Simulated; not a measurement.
Runs of the program on AgI. Symmetry: Pm-3m, No. 221, cubic system. The conventional cell has a = 3.855 Å, b = 3.855 Å, c = 3.855 Å, α = 90.00°, β = 90.00°, γ = 90.00°. I (site symmetry m-3m) has 8 Ag at 3.34 Å as nearest neighbours. Ag (site symmetry m-3m) is surrounded by 8 I at 3.34 Å. Measurements of this composition are mostly on another form, of space group No. 229.

| screening (1/Å) | gap on the mesh (eV) | pressure (GPa) |
| --- | --- | --- |
| 0.2 | (c) | 0.4 |
| 0.6 | 0.43 | 0.6 |
| 0.4 | (b) | 0.5 |
| 0.1 | 1.30 | (a) |
| 0.3 | 0.82 | 0.5 |

Alike in all rows: task single point; level HSE06 form with a typed share of exact exchange; potentials or basis built-in PAW; no spin polarisation; cell as given; k mesh 4 × 4 × 4; cutoff (eV) 420; smearing fermi-dirac 0.05 eV.

Q: Fill in the values left out.

A: (a) 0.3; (b) 0.66; (c) 1.02.

Caveats: spin-orbit coupling is left out, which moves the levels of the heavy elements; the PAW data sets come from PBE, with cores solved anew for the run's functional, which leaves a small shift of forces and pressure; the thresholds are loose for stress.

A k mesh can miss the band edges, and the runs leave out spin-orbit coupling on Ag, I.

Run times: 5 timed runs behind this (inputs of 2 atoms) needed 8 to 8.2 s of wall time each (median 8.1 s), on 2 threads of Intel Xeon 6975P-C (Granite Rapids). Launch command: `dft run input.yaml --threads 2 --pin off --max-ram 5632MiB --backend cpu --events-out ev --progress --plain --runs-dir out`. The hosts were shared, and the program was a development build.
